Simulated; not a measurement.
CsH:

```
Cs H
1.0
     0.00000    3.18800    3.18800
     3.18800    0.00000    3.18800
     3.18800    3.18800    0.00000
Cs H
1 1
Direct
  0.00000 0.00000 0.00000
  0.50000 0.50000 0.50000
```

- Program: an electronic-structure code
- Task: relaxation of cell and atoms
- Functional: PBEsol
- Potentials or basis: all-electron LAPW, scalar-relativistic
- Basis error allowed: 0.001 eV/atom
- k mesh: 7 × 7 × 7
- Occupations: fermi-dirac, width 0.05 eV
- Spin: no spin polarisation

At the start: volume 32.40 Å³/atom.

Q: Where does the relaxation end?

A: Over 4 steps the energy falls by 3.1 meV/atom and the volume is 30.49 Å³/atom (-5.9 %); space group Fm-3m (No. 225, to 0.05 Å).

The path:
| step | energy change (eV) | largest force (eV/Å) | volume (Å³) |
| --- | --- | --- | --- |
| 1 | 0.0000 | 0.0000 | 64.80 |
| 2 | -0.0043 | 0.0000 | 63.14 |
| 3 | -0.0062 | 0.0000 | 60.99 |
| 4 | -0.0062 | 0.0000 | 60.99 |

Final structure:
```
Cs H
1.0
     0.00000    3.12418    3.12418
     3.12418    0.00000    3.12418
     3.12418    3.12418    0.00000
Cs H
1 1
Direct
  0.00000 0.00000 0.00000
  0.50000 0.50000 0.50000
```

Cost: the PBEsol cell relaxation behind this (2 atoms in its input) took 5 s on one thread of Arm Neoverse V2, with a peak memory of 0.22 GiB. Launch command: `dft run input.yaml --threads 1 --pin off --max-ram 3072MiB --backend cpu --events-out ev --progress --plain --runs-dir out`. The host was shared with other jobs. The program was a development build.
